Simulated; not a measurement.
# AlRu: the effect of functional

The system is AlRu.

```
CELL_PARAMETERS angstrom
2.93053 0.00000 0.00000
0.00000 2.93053 0.00000
0.00000 0.00000 2.93053
ATOMIC_POSITIONS crystal
Ru 0.50000 0.50000 0.50000
Al 0.00000 0.00000 0.00000
```

The cell isn't the ideal one: volume scaled by 0.94.

Alike in all runs:

```yaml
Program: an electronic-structure code
Task: single point
Potentials_or_basis: all-electron LAPW, scalar-relativistic
Cutoff: 253 eV (chosen from the basis error)
Basis_error_allowed: 0.001 eV/atom
k_mesh: 9 × 9 × 9
Occupations: fermi-dirac, width 0.05 eV
Spin: no spin polarisation
```

Problem. One run gave: pressure 5.7 GPa. Which functional did it use?
A. PBEsol
B. r2SCAN
C. LDA

Solution. C.

```csv
functional,pressure (GPa)
LDA,5.7
PBEsol,11.2
r2SCAN,13.1
```

Time and hardware: 3 timed runs behind this (inputs of 2 atoms) needed 14 to 21 s of wall time each, on one thread of Intel Xeon at 2.5 GHz (Skylake/Cascade Lake). The hosts were shared with other jobs. The program was a development build.
